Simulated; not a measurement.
Relaxed structure of MoF6 on the (001) surface of WS$_{2}$, one molecule per 77.7 Å² (the molecule's atoms stand last):

```yaml
crystal:
  lattice:
    - [9.47161, 0.00000, 0.00000]
    - [-4.73580, 8.20265, 0.00000]
    - [0.00000, 0.00000, 24.82527]
  atoms:
    - { symbol: S, position: [0.44444, 0.22222, 0.32225] }
    - { symbol: S, position: [0.44444, 0.55556, 0.32225] }
    - { symbol: S, position: [0.44444, 0.88889, 0.32225] }
    - { symbol: S, position: [0.77778, 0.22222, 0.32225] }
    - { symbol: S, position: [0.77778, 0.55556, 0.32225] }
    - { symbol: S, position: [0.77778, 0.88889, 0.32225] }
    - { symbol: S, position: [0.11111, 0.22222, 0.32225] }
    - { symbol: S, position: [0.11111, 0.55556, 0.32225] }
    - { symbol: S, position: [0.11111, 0.88889, 0.32225] }
    - { symbol: W, position: [0.22225, 0.11108, 0.38579] }
    - { symbol: W, position: [0.22223, 0.44446, 0.38580] }
    - { symbol: W, position: [0.22212, 0.77774, 0.38580] }
    - { symbol: W, position: [0.55560, 0.11108, 0.38577] }
    - { symbol: W, position: [0.55561, 0.44447, 0.38579] }
    - { symbol: W, position: [0.55561, 0.77785, 0.38577] }
    - { symbol: W, position: [0.88877, 0.11105, 0.38577] }
    - { symbol: W, position: [0.88891, 0.44455, 0.38580] }
    - { symbol: W, position: [0.88891, 0.77768, 0.38580] }
    - { symbol: S, position: [0.44459, 0.22219, 0.44918] }
    - { symbol: S, position: [0.44456, 0.55571, 0.44918] }
    - { symbol: S, position: [0.44440, 0.88887, 0.44934] }
    - { symbol: S, position: [0.77779, 0.22230, 0.44935] }
    - { symbol: S, position: [0.77772, 0.55553, 0.44939] }
    - { symbol: S, position: [0.77781, 0.88883, 0.44935] }
    - { symbol: S, position: [0.11094, 0.22208, 0.44917] }
    - { symbol: S, position: [0.11109, 0.55553, 0.44937] }
    - { symbol: S, position: [0.11108, 0.88891, 0.44937] }
    - { symbol: Mo, position: [0.33436, 0.33283, 0.60641] }
    - { symbol: F, position: [0.15018, 0.23838, 0.64923] }
    - { symbol: F, position: [0.51806, 0.42664, 0.56285] }
    - { symbol: F, position: [0.24010, 0.42255, 0.56299] }
    - { symbol: F, position: [0.42935, 0.24322, 0.64902] }
    - { symbol: F, position: [0.24408, 0.14873, 0.56304] }
    - { symbol: F, position: [0.42440, 0.51757, 0.64894] }
```

Computed with DFT PBE+D3(BJ), scalar-relativistic, plane waves, PAW. Cutoff 420 eV; k points 2×2×1 on the computed 34-atom cell (Γ-centred); Gaussian smearing, width 0.05 eV; no spin polarisation. A dipole correction removes the field between periodic images along c.

The slab and the molecular layer are also computed alone at these places.

(1) How does the adsorption energy per molecule split into interaction and deformation?

(2) How much charge moves across the plane at z = 12.56 Å, midway between slab and molecule?

Results:

(1) E_ads = -0.393 eV: interaction of the rigid parts -0.406 eV, deformation of the slab +0.011 eV, deformation of the molecule with its lateral interactions +0.001 eV.

(2) About 0.09 electrons a cell move up to the molecule; half the integral of |Δρ| is 0.15 e.

The reference crystal is a form of WS2, which isn't its usual structure.

Wall times, where recorded: PBE+D3(BJ) single point (3 runs, 7 to 34 atoms), 3.3 to 27 s each on 4 threads; PBE+D3(BJ) cell relaxation (3 atoms), 29 s on one thread; PBE+D3(BJ) relaxation (4 runs, 7 to 34 atoms), 21 s to 9.8 min each on 4 threads. They ran on various AMD EPYC and Intel Xeon processors. Launch command of the longest: `dft run input.yaml --threads 4 --pin off --max-ram 10240MiB --backend cpu --events-out ev --progress --plain --runs-dir out`. Each time covers all that its run computed. The hosts were shared, so the times are rough. The program was a development build.
